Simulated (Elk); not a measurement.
**Convergence of YbSn**

```yaml
crystal:
  lattice:
    - [3.50725, 0.00000, 0.00000]
    - [0.00000, 3.50725, 0.00000]
    - [0.00000, 0.00000, 4.40000]
  atoms:
    - { symbol: Yb, position: [0.50000, 0.50000, 0.50000] }
    - { symbol: Sn, position: [0.00000, 0.00000, 0.00000] }
```

Atom numbers follow the list: Yb1, Sn2.

The cell comes from COD entry 1541076, which wasn't checked; take it as a given geometry.

Semilocal functionals without a Hubbard term describe localised f shells poorly; where the shell is localised, the real material differs.

Spin–orbit coupling is left out, though it moves levels of the heavy atoms by tenths of an eV or more.

Sphere radii of the base run: Yb 2.80, Sn 2.60 bohr.

These are results of Elk 11.2.3 with local patches, DFT, PBE, all-electron APW+lo, Dirac cores, scalar-relativistic bands, not measurements.

The runs use a Γ-centred 9×9×8 k mesh, Fermi–Dirac smearing of 0.0544 eV, R·Kmax = 8 on the mean sphere radius, lmax = 10, no spin polarisation; no run of a second program bears this one out, and levels, gaps and moments can depend on Elk's basis and start. One setting is then changed at a time.

| relativity and nucleus | free energy less the base's (meV/atom) | Vzz Sn2 (10²¹ V/m²) | Yb1 1s below the Fermi level (eV) | charge in the sphere of Yb1 (e) | loops | basis size at Γ |
| --- | --- | --- | --- | --- | --- | --- |
| as above (base) | 0.0 | -19.42 | ? | 68.330 | 20 | 206 |
| speed of light scaled by 2 | ? | -20.45 | 57737.86 | 68.427 | 19 | 206 |
| speed of light scaled by 5 | 10952471 | -20.39 | 56903.86 | 68.440 | 18 | 206 |
| speed of light scaled by 1.5 | 6655994 | -20.35 | 58554.37 | 68.409 | 20 | 206 |

(1) Give the missing entry: row "speed of light scaled by 2", column "free energy less the base's (meV/atom)".

(2) Fill in "Yb1 1s below the Fermi level (eV)" for the row "as above (base)".

Results:

(1) 8772164.

(2) 61166.97.

Run times: 4 timed runs behind this (inputs of 2 atoms) took 52 s to 2.5 min of wall time each, on one thread (processor not recorded). Launch command of the longest: `OMP_NUM_THREADS=1 elk`.
